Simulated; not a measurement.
Input and command of a calculation (plane waves; scalar-relativistic PAW potentials unless the input names others):

```yaml
crystal:
  lattice:
    - [0.0, 2.9541128897, 2.9541128897]
    - [2.9541128897, 0.0, 2.9541128897]
    - [2.9541128897, 2.9541128897, 0.0]
  atoms:
    - { symbol: Sn, position: [0.0, 0.0, 0.0] }
    - { symbol: Se, position: [0.5, 0.5, 0.5] }
basis:
  ecutwfc: 420
kpoints:
  mp_grid: { grid: [10, 10, 10] }
hamiltonian:
  xc: pbe
  dispersion: d3bj
scf:
  occupations: { method: fixed }
  convergence: { dr2_threshold: 1.0e-14 }
  max_iter: 50
output:
  forces: true
  eigenvalues: true
  stress: true
```

```bash
dft run input.yaml --threads 1 --pin off --max-ram 3072MiB --backend cpu --events-out ev --progress --plain --runs-dir out
```

Abridged log:
```
Pseudopotentials: kind: paw
Pseudopotential: Sn, paw, valence charge 14, recommended cutoff 420 eV (normal)
Pseudopotential: Se, paw, valence charge 16, recommended cutoff 420 eV (normal)
Functional definition: PBE
Crystal: 2 atoms, lattice volume = 51.560 Å³
Basis set: ecut = 420 eV, 965 PW (Γ), exchange–correlation on 60×60×60 points (8 copies of the dense FFT grid, shifted against one another)
Bands: 19, of which v1, the nominal top of the filled ones, is band 15 counted from 1 (14 counted from 0)
Symmetry: 48 space group operations
Space group: Fm-3m (ITA 225), of the structure as read, at distance tolerance 3.7e-5 Å
k-points: 47 of 1000
Initial density: superposition of atomic densities (neutral atoms: chi_scale 0, normalization atom), corrected by the library's trained network
Initial wavefunctions: pseudopotential atomic-orbital guess
Functional: x = pbe(κ = 0.804, μ = 0.21951497), c = pbe(β = 0.06672455)
SCF iter   1: F=—  HF=-11494.856260 eV  |F-HF|=—  |Δ(HF+E_count)|=         —  Δρ=4.69e-4  dr2=7.28e-5  ethr=1.77e-3  ⟨swp⟩=5.0  Hψ=3700  notcnv=0  defer=76
SCF iter   2: F=—  HF=-11494.855523 eV  |F-HF|=—  |Δ(HF+E_count)|=   7.38e-4  Δρ=3.84e-4  dr2=4.20e-5  ethr=2.43e-7  ⟨swp⟩=2.8  Hψ=2111  notcnv=0  defer=86
SCF iter   3: F=—  HF=-11494.855535 eV  |F-HF|=—  |Δ(HF+E_count)|=   1.24e-5  Δρ=1.96e-4  dr2=9.64e-6  ethr=1.40e-7  ⟨swp⟩=2.7  Hψ=1595  notcnv=0  defer=65
SCF iter   4: F=—  HF=-11494.855557 eV  |F-HF|=—  |Δ(HF+E_count)|=   2.24e-5  Δρ=6.26e-5  dr2=1.87e-6  ethr=3.21e-8  ⟨swp⟩=2.0  Hψ=1605  notcnv=0  defer=25
SCF iter   5: F=—  HF=-11494.855555 eV  |F-HF|=—  |Δ(HF+E_count)|=   2.83e-6  Δρ=3.52e-5  dr2=6.01e-7  ethr=6.23e-9  ⟨swp⟩=2.0  Hψ=1134  notcnv=0
SCF iter   6: F=—  HF=-11494.855554 eV  |F-HF|=—  |Δ(HF+E_count)|=   4.49e-7  Δρ=1.53e-5  dr2=1.06e-7  ethr=2.00e-9  ⟨swp⟩=2.0  Hψ=1592  notcnv=0
SCF iter   7: F=—  HF=-11494.855554 eV  |F-HF|=—  |Δ(HF+E_count)|=   9.21e-8  Δρ=7.47e-7  dr2=3.43e-10  ethr=3.53e-10  ⟨swp⟩=2.0  Hψ=1598  notcnv=0
SCF iter   8: F=—  HF=-11494.855554 eV  |F-HF|=—  |Δ(HF+E_count)|=  1.46e-11  Δρ=5.88e-7  dr2=1.65e-10  ethr=1.14e-12  ⟨swp⟩=2.1  Hψ=1601  notcnv=0
SCF iter   9: F=—  HF=-11494.855554 eV  |F-HF|=—  |Δ(HF+E_count)|=  1.11e-10  Δρ=2.41e-7  dr2=2.90e-11  ethr=5.50e-13 (applied; sched 1.00e-12)  ⟨swp⟩=2.4  Hψ=1565  notcnv=0
SCF iter  10: F=—  HF=-11494.855554 eV  |F-HF|=—  |Δ(HF+E_count)|=  2.18e-11  Δρ=4.47e-8  dr2=9.65e-13  ethr=9.68e-14 (applied; sched 1.00e-12)  ⟨swp⟩=2.2  Hψ=1432  notcnv=0
SCF iter  11: F=—  HF=-11494.855554 eV  |F-HF|=—  |Δ(HF+E_count)|=    0.00e0  Δρ=4.50e-9  dr2=8.99e-15  ethr=1.00e-12  ⟨swp⟩=4.6  Hψ=4824  notcnv=0
SCF iter  12: F=-11494.855554 eV  HF=-11494.855554 eV  |F-HF|=0.00e0  |Δ(HF+E_count)|=    0.00e0  Δρ=2.10e-10  dr2=1.83e-17  ethr=1.00e-12  ⟨swp⟩=4.0  Hψ=2759  notcnv=0
SCF 1 converged in 12 iterations: F = -11494.855554 eV  dr2 = 1.83e-17
SCF converged after 12 iterations
Free energy (F): -11494.855554 eV
Harris-Foulkes:  -11494.855554 eV  (|F-HF|=0.00e0)
Internal energy: -11494.855554 eV  (E = F + TS)
E sigma→0 (E₀):  -11494.855554 eV
Fermi energy:    9.941949 eV
  E_disp       = -0.748834  (pairwise vdW)
--- Forces (eV/Å), atoms counted from 1 ---
  atom   1  Sn     0.00000000     0.00000000     0.00000000
  atom   2  Se     0.00000000     0.00000000     0.00000000
--- Stress (GPa, compression-positive) ---
        1.997869       0.000000       0.000000
        0.000000       1.997869       0.000000
        0.000000       0.000000       1.997869
  P = ⅓ Tr σ = 1.9979 GPa (19.979 kbar)
```

One setting here is needlessly strict: a threshold far tighter than needed (scf.convergence.dr2_threshold: not typed → 1e-14). It leaves the result as it was and can only cost iterations: the run converged in 12 SCF iterations with an energy at zero smearing within 0.01 meV/atom of the reference's, pressure 2.00 GPa, largest force 0.000 eV/Å, gap on the mesh 0.49 eV. A reference run on usual settings, whose relaxation ended at this geometry, converged, and the end of its own relaxation has pressure 2.00 GPa, largest force 0.000 eV/Å, gap on the mesh 0.49 eV (its cell was held, or driven to that pressure on purpose).

The run took 3.3 s on 1 thread of AMD EPYC 7R43 64-Core Processor (Zen 3), on a shared host, peak memory 0.39 GiB.